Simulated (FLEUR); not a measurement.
# Si (P6/mmm) in FLEUR: a series of runs, part 2 of 2

FLEUR MaX-R8.1 (later development tree). The steps go on from the part before.

### Step 3. Equation of state, SCAN, 13.79 Å³/atom (volume scaled by 0.94)

Input file inp.xml:

```xml
<?xml version="1.0" encoding="UTF-8" standalone="no"?>
<fleurInput fleurInputVersion="0.39">
   <comment>
      Si                                                                                                  
   </comment>
   <calculationSetup>
      <cutoffs Kmax="4.64" Gmax="14.4" GmaxXC="14.4" numbands="0"/>
      <scfLoop itmax="80" minDistance="0.0001" maxIterBroyd="30" imix="Anderson" alpha="0.05" precondParam="0.0" spinf="2.0" sdNocoIR="T"/>
      <coreElectrons ctail="F" frcor="F" kcrel="0" coretail_lmax="0"/>
      <xcFunctional name="LibXC" relativisticCorrections="F">
         <LibXCName exchange="mgga_x_scan" correlation="mgga_c_scan"/>
         <AuxGGA exchange="117" correlation="130"/>
      </xcFunctional>
      <magnetism jspins="1"/>
      <soc l_soc="F" theta="0.0" phi="0.0" spav="F"/>
      <expertModes spex="0" secvar="F"/>
      <geometryOptimization l_f="F" forcealpha="1.0" forcemix="BFGS" epsdisp="0.00001" epsforce="0.00001"/>
      <ldaU l_linMix="F" mixParam="0.05" spinf="1.0"/>
   </calculationSetup>
   <cell>
      <bzIntegration valenceElectrons="12.0" mode="hist" fermiSmearingEnergy="0.00183747">
         <kPointListSelection listName="default-1"/>
         <!-- k-points included here -->
         <xi:include xmlns:xi="http://www.w3.org/2001/XInclude" href="kpts.xml"> </xi:include>
      </bzIntegration>
      <!-- symmetry operations included here -->
      <xi:include xmlns:xi="http://www.w3.org/2001/XInclude" href="sym.xml"> </xi:include>
      <bulkLattice scale="0.9795861087">
         <bravaisMatrix>
            <row-1>    4.9521082179493519     0.0000000000000000     0.0000000000000000</row-1>
            <row-2>   -2.4760541090691621     4.2886515190183623     0.0000000000000000</row-2>
            <row-3>    0.0000000000000000     0.0000000000000000     4.6607343233048963</row-3>
         </bravaisMatrix>
      </bulkLattice>
   </cell>
   <atomSpecies>
      <species name="Silicon (Si)" element="Si" atomicNumber="14">
         <mtSphere radius="2.11" gridPoints="715" logIncrement="0.016"/>
         <atomicCutoffs lmax="9" lnonsphr="9"/>
         <electronConfig flipSpins="F">
            <coreConfig>(1s1/2)</coreConfig>
            <valenceConfig>(2s1/2) (2p1/2) (2p3/2) (3s1/2) (3p1/2) (3p3/2)</valenceConfig>
            <stateOccupation state="(3p1/2)" spinUp="0.333333" spinDown="0.333333"/>
            <stateOccupation state="(3p3/2)" spinUp="0.666667" spinDown="0.666667"/>
         </electronConfig>
         <energyParameters s="3" p="3" d="3" f="4"/>
         <lo type="SCLO" l="0" n="2" eDeriv="0"/>
         <lo type="SCLO" l="1" n="2" eDeriv="0"/>
         <lo type="SCLO" l="2" n="3" eDeriv="2"/>
         <lo type="SCLO" l="3" n="4" eDeriv="2"/>
      </species>
   </atomSpecies>
   <atomGroups>
      <atomGroup species="Silicon (Si)">
         <relPos label="                   1">.0000000000 .0000000000 .0000000000</relPos>
         <force calculate="T" relaxXYZ="TTT"/>
      </atomGroup>
   </atomGroups>
   <output dos="F" band="F" slice="F">
      <checks vchk="F" cdinf="F"/>
      <bandDOS minEnergy="-.5*Htr" maxEnergy="0.5*Htr" sigma="0.015" storeEVData="T"/>
      <vacuumDOS vacdos="F" integ="F" star="F" nstars="0" locx1="0.0" locy1="0.0" locx2="0.0" locy2="0.0" nstm="0" tworkf="0.0"/>
      <unfoldingBand unfoldBand="F" supercellX="1" supercellY="1" supercellZ="1"/>
      <plotting iplot="0" polar="F">
         <plot TwoD="T" vec1="  1.0  0.0  0.0" vec2="  0.0  1.0  0.0" vec3="  0.0  0.0  1.0" zero="  0.0  0.0  0.0" file="plot"/>
      </plotting>
      <chargeDensitySlicing numkpt="0" minEigenval="0.0" maxEigenval="0.0" nnne="0" pallst="F"/>
      <specialOutput eonly="F"/>
      <moessbauerParams electricFieldGradient="T" isomerShift="T" coreHyperfine="T" valenceHyperfine="T"/>
      <magneticCircularDichroism mcd="F" energyLo="-10.0" energyUp="0.0"/>
   </output>
  <!-- We include the file relax.xml here to enable relaxations (see documentation) -->
  <xi:include xmlns:xi="http://www.w3.org/2001/XInclude" href="relax.xml"> <xi:fallback/> </xi:include>
</fleurInput>
```

Potentials or basis: all-electron, FLAPW.

The run is started by

```
$ inpgen -f crystal.txt -profile fastHighL
$ # inp.xml edited to the form shown
$ fleur_MPI
```

Run time: 22 s. Hardware: 1 thread of Arm Neoverse V1, shared host; peak memory 0.08 GiB.

Results (log left out):

```yaml
Free_energy: -7896.1486 eV
Band_gap_on_the_k_mesh: none (metal or under the smearing width)
Valence_electrons_inside_the_program's_atomic_spheres: Si 10.06 (radii Si 2.11 bohr)
```

Caveat: the meta-GGA is that of a development version, with a GGA for the radial functions and cores and without core tails.

### Step 4. Equation of state, SCAN, 14.08 Å³/atom (volume scaled by 0.96)

inp.xml: that of step 3 with these lines changed.

```diff
@@ -27,3 +27,3 @@
       <xi:include xmlns:xi="http://www.w3.org/2001/XInclude" href="sym.xml"> </xi:include>
-      <bulkLattice scale="0.9795861087">
+      <bulkLattice scale="0.9864848297">
          <bravaisMatrix>
```

The run is started by

```
$ inpgen -f crystal.txt -profile fastHighL
$ # inp.xml edited to the form shown
$ fleur_MPI
```

Run time: 25 s. Hardware: 1 thread of Arm Neoverse V1, shared host; peak memory 0.08 GiB.

The run converged. Its results:

```
Free energy                                           : -7896.1611 eV
Band gap on the k mesh                                : none (metal or under the smearing width)
Valence electrons inside the program's atomic spheres : Si 10.04 (radii Si 2.11 bohr)
```

Caveat: the meta-GGA is that of a development version, with a GGA for the radial functions and cores and without core tails.

### Step 5. Equation of state, SCAN, 14.67 Å³/atom

inp.xml: that of step 4 with these lines changed.

```diff
@@ -27,3 +27,3 @@
       <xi:include xmlns:xi="http://www.w3.org/2001/XInclude" href="sym.xml"> </xi:include>
-      <bulkLattice scale="0.9864848297">
+      <bulkLattice scale="1.0000000000">
          <bravaisMatrix>
```

The run is started by

```
$ inpgen -f crystal.txt -profile fastHighL
$ # inp.xml edited to the form shown
$ fleur_MPI
```

Run time: 26 s. Hardware: 1 thread of Arm Neoverse V1, shared host; peak memory 0.08 GiB.

Results (log left out):

```
Free energy                                           : -7896.1705 eV
Band gap on the k mesh                                : none (metal or under the smearing width)
Valence electrons inside the program's atomic spheres : Si 9.99 (radii Si 2.11 bohr)
```

Caveat: the meta-GGA is that of a development version, with a GGA for the radial functions and cores and without core tails.

### Step 6. Equation of state, SCAN, 15.25 Å³/atom (volume scaled by 1.04)

inp.xml: that of step 5 with these lines changed.

```diff
@@ -27,3 +27,3 @@
       <xi:include xmlns:xi="http://www.w3.org/2001/XInclude" href="sym.xml"> </xi:include>
-      <bulkLattice scale="1.0000000000">
+      <bulkLattice scale="1.0131594038">
          <bravaisMatrix>
```

Potentials or basis: all-electron, FLAPW.

The run is started by

```
$ inpgen -f crystal.txt -profile fastHighL
$ # inp.xml edited to the form shown
$ fleur_MPI
```

It took 26 s on 1 thread of Arm Neoverse V1, shared host; peak memory 0.08 GiB.

Results (log left out):

```yaml
Free_energy: -7896.1625 eV
Band_gap_on_the_k_mesh: none (metal or under the smearing width)
Valence_electrons_inside_the_program's_atomic_spheres: Si 9.95 (radii Si 2.11 bohr)
```

Caveat: the meta-GGA is that of a development version, with a GGA for the radial functions and cores and without core tails.

### Step 7. Equation of state, SCAN, 15.55 Å³/atom (volume scaled by 1.06)

inp.xml: that of step 6 with these lines changed.

```diff
@@ -27,3 +27,3 @@
       <xi:include xmlns:xi="http://www.w3.org/2001/XInclude" href="sym.xml"> </xi:include>
-      <bulkLattice scale="1.0131594038">
+      <bulkLattice scale="1.0196128224">
          <bravaisMatrix>
```

The run is started by

```
$ inpgen -f crystal.txt -profile fastHighL
$ # inp.xml edited to the form shown
$ fleur_MPI
```

It took 28 s on 1 thread of Arm Neoverse V1, shared host; peak memory 0.08 GiB.

Results (log left out):

| Property | Result |
| --- | --- |
| Free energy | -7896.1532 eV |
| Band gap on the k mesh | none (metal or under the smearing width) |
| Valence electrons inside the program's atomic spheres | Si 9.94 (radii Si 2.11 bohr) |

Caveat: the meta-GGA is that of a development version, with a GGA for the radial functions and cores and without core tails.

### Step 8. Equation of state, SCAN

This step only gathers the single runs of the series.

What came out:

- Equilibrium volume: 14.67 Å³/atom
- Bulk modulus at fixed shape and positions: 118 GPa

Energy against volume, from the lowest point:
```
volume (Å³/atom)  energy (meV/atom)
          13.788              21.88
          14.081               9.34
          14.668               0.00
          15.255               7.94
          15.548              17.26
```

Caveat: the meta-GGA is that of a development version, with a GGA for the radial functions and cores and without core tails; the cell was scaled at fixed shape and fractional positions, which overstates the stiffness of a crystal with free parameters, most of all of layers and chains.
